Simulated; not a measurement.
Input, command and steps of a relaxation.

```yaml
crystal:
  lattice:
    - [3.947214, 0.0, 0.0]
    - [0.0, 3.947214, 0.0]
    - [0.0, 0.0, 3.698384]
  atoms:
    - { symbol: Ti, position: [0.0, 0.0, 0.0] }
    - { symbol: O, position: [0.0, 0.0, 0.5] }
    - { symbol: F, position: [0.5, 0.0, 0.0] }
    - { symbol: F, position: [0.0, 0.5, 0.0] }
basis:
  ecutwfc: 500
kpoints:
  mp_grid: { grid: [8, 8, 8] }
hamiltonian:
  xc: r2scan
scf:
  occupations: { method: gaussian, width: 0.02 }
output:
  forces: true
  stress: true
  eigenvalues: true
relax:
  adjacent_minimum: "off"
  f_tol: 0.005
  max_steps: 80
  cell: { stress_tol: 0.05 }
```

```bash
dft run input.yaml --threads 1 --pin off --max-ram 2560MiB --backend cpu --events-out ev --progress --plain --runs-dir out
```

Method: DFT r2SCAN, scalar-relativistic, plane waves, PAW.

Of 5 frames 5 are shown, positions in Å and forces in eV/Å; the SCF threshold varies from step to step. Steps run on the plane waves of an earlier cell, with a Pulay correction in the pressure. The basis is chosen afresh for the last frame, the zero of the energies, and at times for earlier ones too; energy and pressure step there, also at an unchanged geometry.

```xyz
4
Lattice="3.9472 0.0000 0.0000 0.0000 3.9472 0.0000 0.0000 0.0000 3.6984" Properties=species:S:1:pos:R:3:forces:R:3 pbc="T T T" step=1 free_energy_over_end_meV_per_atom=6.05 pressure_GPa=-4.30
Ti    0.0000    0.0000    0.0000    0.0000    0.0000    0.0000
O     0.0000    0.0000    1.8492    0.0000    0.0000    0.0000
F     1.9736    0.0000    0.0000    0.0000    0.0000    0.0000
F     0.0000    1.9736    0.0000    0.0000    0.0000    0.0000
4
Lattice="3.9205 0.0000 0.0000 0.0000 3.9205 0.0000 0.0000 0.0000 3.6718" Properties=species:S:1:pos:R:3:forces:R:3 pbc="T T T" step=2 free_energy_over_end_meV_per_atom=0.45 pressure_GPa=-1.45
Ti    0.0000    0.0000    0.0000    0.0000    0.0000    0.0000
O     0.0000    0.0000    1.8359    0.0000    0.0000    0.0000
F     1.9603    0.0000    0.0000    0.0000    0.0000    0.0000
F     0.0000    1.9603    0.0000    0.0000    0.0000    0.0000
4
Lattice="3.9036 0.0000 0.0000 0.0000 3.9036 0.0000 0.0000 0.0000 3.6625" Properties=species:S:1:pos:R:3:forces:R:3 pbc="T T T" step=3 free_energy_over_end_meV_per_atom=-0.35 pressure_GPa=0.08
Ti    0.0000    0.0000    0.0000    0.0000    0.0000    0.0000
O     0.0000    0.0000    1.8312    0.0000    0.0000    0.0000
F     1.9518    0.0000    0.0000    0.0000    0.0000    0.0000
F     0.0000    1.9518    0.0000    0.0000    0.0000    0.0000
4
Lattice="3.9040 0.0000 0.0000 0.0000 3.9040 0.0000 0.0000 0.0000 3.6636" Properties=species:S:1:pos:R:3:forces:R:3 pbc="T T T" step=4 free_energy_over_end_meV_per_atom=-0.35 pressure_GPa=0.00
Ti    0.0000    0.0000    0.0000    0.0000    0.0000    0.0000
O     0.0000    0.0000    1.8318    0.0000    0.0000    0.0000
F     1.9520    0.0000    0.0000    0.0000    0.0000    0.0000
F     0.0000    1.9520    0.0000    0.0000    0.0000    0.0000
4
Lattice="3.9040 0.0000 0.0000 0.0000 3.9040 0.0000 0.0000 0.0000 3.6636" Properties=species:S:1:pos:R:3:forces:R:3 pbc="T T T" step=5 free_energy_over_end_meV_per_atom=0.00 pressure_GPa=0.02
Ti    0.0000    0.0000    0.0000    0.0000    0.0000    0.0000
O     0.0000    0.0000    1.8318    0.0000    0.0000    0.0000
F     1.9520    0.0000    0.0000    0.0000    0.0000    0.0000
F     0.0000    1.9520    0.0000    0.0000    0.0000    0.0000
```

The run took 53 s on 1 thread of Arm Neoverse V2 (shared host), peak memory 0.5 GiB.